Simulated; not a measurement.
Rb₂HfF₆, a database entry at a rescaled volume

```
Hf F Rb
1.0
     6.18206    0.00000    0.00000
    -3.09103    5.35382    0.00000
     0.00000    0.00000    4.85273
Hf F Rb
1 6 2
Direct
  0.00000 0.00000 0.00000
  0.16700 0.83300 0.20600
  0.16700 0.33400 0.20600
  0.66600 0.83300 0.20600
  0.83300 0.16700 0.79400
  0.33400 0.16700 0.79400
  0.83300 0.66600 0.79400
  0.33330 0.66670 0.69100
  0.66670 0.33330 0.30900
```

Method: r2SCAN, no spin polarisation; PAW, plane waves to 500 eV, 5×5×5 Γ-centred mesh, fermi-dirac occupations (width 0.1 eV), atoms fixed.

Q: Where is the largest force?

A: The largest is on F2 (and as large on other atoms): 1.00 eV/Å, components (-0.86, 0.50, 0.11). It makes 35° with the line to a nearest neighbour, Hf1 at 2.05 Å, pointing towards it.

Q: What do density and ELF say about some of the short contacts?

A: Hf–F at 2.05 Å: least valence density 0.71 e/Å³ and ELF 0.16 there. Rb–F at 2.95 Å: least valence density 0.07 e/Å³ and ELF 0.02 there, a closed-shell (ionic or weak) contact. Both are smooth PAW fields, read partly inside the augmentation spheres.

Q: Is there a gap, and of what kind?

A: The gap is 6.99 eV, direct at the points sampled. A semilocal functional usually gives too small a gap.

Q: What does the stress say?

A: The pressure is -3.9 GPa (compression positive), so with the atoms held at these fractions the cell would first shrink; the forces are large, so a full relaxation may end otherwise. The principal stresses -5.1, -5.1, -1.5 GPa differ, so its shape would change too.

Origin: a database entry at a rescaled volume.

The run behind this (9 atoms in its input) took 80 s of wall time on one thread (processor not recorded). The program was a development build.
